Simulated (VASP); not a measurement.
## SnS: equation of state with PBEsol

The system is SnS.

```
Sn S
1.0
     2.07400   -5.74000    0.00000
     2.07400    5.74000    0.00000
     0.00000    0.00000    4.17700
Sn S
2 2
Direct
  0.12000 0.88000 0.75000
  0.88000 0.12000 0.25000
  0.34900 0.65100 0.75000
  0.65100 0.34900 0.25000
```

Measurements of this composition are mostly on another form, of space group No. 62.

| Property | Result |
| --- | --- |
| Program | VASP 6.6.1 |
| Task | equation of state |
| Functional | PBEsol |
| Potentials or basis | VASP PAW PBE potentials, release 64 (Sn_d, S) |
| Cutoff | 520 eV |
| k mesh | 7 × 7 × 7 |
| Occupations | fermi-dirac, width 0.05 eV |
| Spin | no spin polarisation |
| Ladder | free |
| Further INCAR settings | ALGO = Normal; EDIFF = 1e-07; NBANDS = 28 |

| Property | Result |
| --- | --- |
| Equilibrium volume | 23.02 Å³/atom (rough: see the caveat) |
| Bulk modulus at fixed shape and positions | 65 GPa (rough) |

Energy against volume, from the lowest point:
```tsv
volume (Å³/atom)	energy (meV/atom)
23.371	0.00
23.869	4.91
24.366	13.41
24.863	25.12
25.360	39.70
25.858	56.82
26.355	76.21
```

All runs of the series together: 15 min on 1 thread of AMD EPYC 9R45 (Zen 5), on a shared host.

Caveat: the minimum lies near or beyond the end of the volumes run; the cell was scaled at fixed shape and fractional positions, which overstates the stiffness of a crystal with free parameters, most of all of layers and chains; the PAW data sets were made with another functional, which shifts forces and pressure a little; the cell was measured hot, at 905 K.
